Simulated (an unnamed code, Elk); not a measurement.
## Deep levels in MgPd

```
Mg Pd
1.0
     3.16000    0.00000    0.00000
     0.00000    3.16000    0.00000
     0.00000    0.00000    3.16000
Mg Pd
1 1
Direct
  0.00000 0.00000 0.00000
  0.50000 0.50000 0.50000
```

Atom numbers follow the list: Mg1, Pd2.

The cell is COD entry 1538006, as deposited and not checked against the literature; nothing was relaxed.

Spin polarisation is left out, and whether a magnetic state lies lower isn't shown here.

Theory: Elk 11.2.3 with local patches, DFT, PBE, all-electron APW+lo, Dirac cores, scalar-relativistic bands.

Sampling and basis: a Γ-centred 10×10×10 k mesh, Fermi–Dirac smearing of 0.0816 eV, R·Kmax = 8 on the mean sphere radius, lmax = 10, no spin polarisation; local orbitals for empty d or f shells were added to the species files; the unnamed code's LAPW agrees with Elk's plain run of this crystal in finding no gap (where the two part, Elk's levels and gaps are left out).

Levels are Kohn–Sham eigenvalues in eV below the Fermi level. Cores are solved by the Dirac equation on point nuclei, without Breit or QED terms; the bands are scalar-relativistic. These are initial-state values: measured binding energies are usually larger (except deep s levels of the heaviest atoms), while splittings and shifts carry over better.

Mg1 (sphere radius 2.18 bohr, 10.56 e inside): 1s 1254.60
Pd2 (sphere radius 2.58 bohr, 45.12 e inside): 1s 24152.5, 2s 3525.1, 2p1/2 3269.7, 2p3/2 3110.2, 3s 635.06, 3p1/2 534.25, 3p3/2 506.46, 3d3/2 328.04, 3d5/2 322.50

Wall time of the runs with 2 atoms in the input: unnamed code, 14 s on one thread (processor not recorded). The unnamed code was a development build.
